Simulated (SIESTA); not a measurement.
Here is a SIESTA 5.4.2 calculation.

The input MnGeO3.fdf:

```
SystemName                      MnGeO3
SystemLabel                     MnGeO3
NumberOfSpecies                 3
NumberOfAtoms                   10
%block ChemicalSpeciesLabel
  1  32 Ge
  2  25 Mn
  3   8 O
%endblock ChemicalSpeciesLabel

LatticeConstant                 1.0 Ang
%block LatticeVectors
     2.5092369158     1.4487086088     4.7797232345
    -2.5092369158     1.4487086088     4.7797232345
     0.0000000000    -2.8974172176     4.7797232345
%endblock LatticeVectors
AtomicCoordinatesFormat         Fractional
%block AtomicCoordinatesAndAtomicSpecies
     0.8346280000     0.8385080000     0.8522670000  1  Ge
     0.1650180000     0.1549760000     0.1485320000  1  Ge
     0.3584030000     0.3701800000     0.3650310000  2  Mn
     0.6341390000     0.6323510000     0.6422100000  2  Mn
     0.7993290000     0.4375680000     0.0398710000  3  O
     0.4520280000     0.0420660000     0.7883310000  3  O
     0.0400460000     0.7939580000     0.4443500000  3  O
     0.2182940000     0.5561190000     0.9543860000  3  O
     0.5690280000     0.9519300000     0.1991390000  3  O
     0.9531730000     0.2060540000     0.5557370000  3  O
%endblock AtomicCoordinatesAndAtomicSpecies

%block kgrid.MonkhorstPack
    7   0   0  0.0
    0   7   0  0.0
    0   0   7  0.0
%endblock kgrid.MonkhorstPack
XC.Functional                   GGA
XC.Authors                      PBEsol
PAO.BasisSize                   DZP
PAO.EnergyShift                 0.003 Ry
Mesh.Cutoff                     800 Ry
Spin                            polarized
%block DM.InitSpin
    1   0.000
    2   0.000
    3   4.000
    4   4.000
    5   0.000
    6   0.000
    7   0.000
    8   0.000
    9   0.000
   10   0.000
%endblock DM.InitSpin
OccupationFunction              FD
ElectronicTemperature           0.05 eV
MaxSCFIterations                200
SCF.MustConverge                false
SCF.Mixer.Method                Pulay
SCF.Mixer.Weight                0.1
SCF.Mixer.History               10
SCF.DM.Tolerance                5.0e-05
SCF.H.Tolerance                 1.0e-03 eV
WriteForces                     true
Charge.Mulliken                 end
%block PAO.Basis
  Ge 4
  n=4 0 2
    5.960 0.000
  n=4 1 2
    8.130 0.000
  n=3 2 2
    3.189 0.000
  n=4 2 1
    8.130
  Mn 5
  n=3 0 2
    2.738 0.000
  n=4 0 2
    7.595 0.000
  n=3 1 2
    3.070 0.000
  n=4 1 1
    7.595
  n=3 2 2
    5.098 0.000
%endblock PAO.Basis
```

Potentials or basis: PseudoDojo 0.4 standard (PBEsol files), DZP (energy shift 0.003 Ry; two zetas on semicore shells).

The run is started by

```console
$ siesta < MnGeO3.fdf > MnGeO3.out 2>&1
```

Question: Estimate the net moment.

Answer: 10.00 μB per cell.

Question: Predict the band gap on the k mesh.

Answer: 0.74 eV, indirect (least direct gap 0.79 eV).

Question: Estimate the site moments.

Answer: Ge +0.00; Mn +4.81, +4.79; O +0.06, +0.07, +0.08 μB.

Question: Predict the largest force.

Answer: 2.171 eV/Å.

Forces in eV/Å, atoms in the order of the input:
```
Ge   1.223  1.645  0.717
Ge  -0.352 -0.956  0.366
Mn   0.101 -0.031  0.143
Mn   0.176  0.439 -0.410
O   -0.198 -0.323 -0.709
O   -0.728  0.130 -1.293
O    0.567  0.295 -0.710
O   -0.304 -0.194 -0.020
O   -0.391 -1.189  1.110
O   -0.093  0.185  0.807
```

Caveat: an odd mesh through Γ misses points on the zone boundary, where band edges often lie; the basis of atomic orbitals isn't converged, which shifts pressures, moduli and gaps; only a ferromagnetic start was run, and an antiferromagnetic order may lie lower in energy.

The PBEsol single point behind this (10 atoms in its input) took 11 min on one thread of Arm Neoverse V1. The host was shared, so the time is rough.
